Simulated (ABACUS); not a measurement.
The system is HfRu.

```
Hf Ru
1.0
     3.23300    0.00000    0.00000
     0.00000    3.23300    0.00000
     0.00000    0.00000    3.23300
Hf Ru
1 1
Cartesian
  0.0000 0.0000 0.0000
  1.6165 1.6165 1.6165
```

- Program: ABACUS 3.10.1
- Task: single point
- Functional: PBE
- Potentials or basis: PseudoDojo NC SR 0.4.1 PBE standard
- Cutoff: 1361 eV
- Density cutoff: 5442 eV
- Basis: DZP LCAO (the cutoffs set its grid)
- k mesh: 8 × 8 × 8
- Occupations: fermi-dirac, width 0.05 eV
- Spin: no spin polarisation

On this cell: pressure 3.3 GPa; largest force zero by symmetry; band gap on the k mesh none (metal or under the smearing width).

The same run follows on a disturbed copy (atoms moved at random, drawn with an rms of 0.05 Å):

```xyz
2
Lattice="3.2330 0.0000 0.0000 0.0000 3.2330 0.0000 0.0000 0.0000 3.2330" Properties=species:S:1:pos:R:3 pbc="T T T"
Hf   -0.0171   -0.0347    0.0443
Ru    1.5897    1.6250    1.6150
```

Question: What changes?

Answer: The energy (extrapolated to zero smearing) moves by +7.1 meV/atom; pressure 3.6 GPa; largest force 0.444 eV/Å; band gap on the k mesh none (metal or under the smearing width).

Forces in eV/Å, atoms in the order of the input:
```
Hf  -0.067  0.301 -0.319
Ru   0.067 -0.301  0.319
```

Stress tensor (GPa, compression positive):
```
 3.67 -0.03  0.03
-0.03  3.57 -0.13
 0.03 -0.13  3.56
```

Caveats: the atomic orbitals were generated for these runs and aren't a published set; the basis of atomic orbitals isn't converged, which shifts pressures, moduli and gaps.

Timing: of two timed runs behind this (PBE single point; inputs of 2 atoms), the shorter took 6.6 s of wall time and the longer 13 s, on 4 MPI ranks of Intel Xeon Platinum 8581C (Emerald Rapids). Launch command: `OMP_NUM_THREADS=1 mpirun -np 4 abacus > log`. The hosts were shared, so the times are rough.
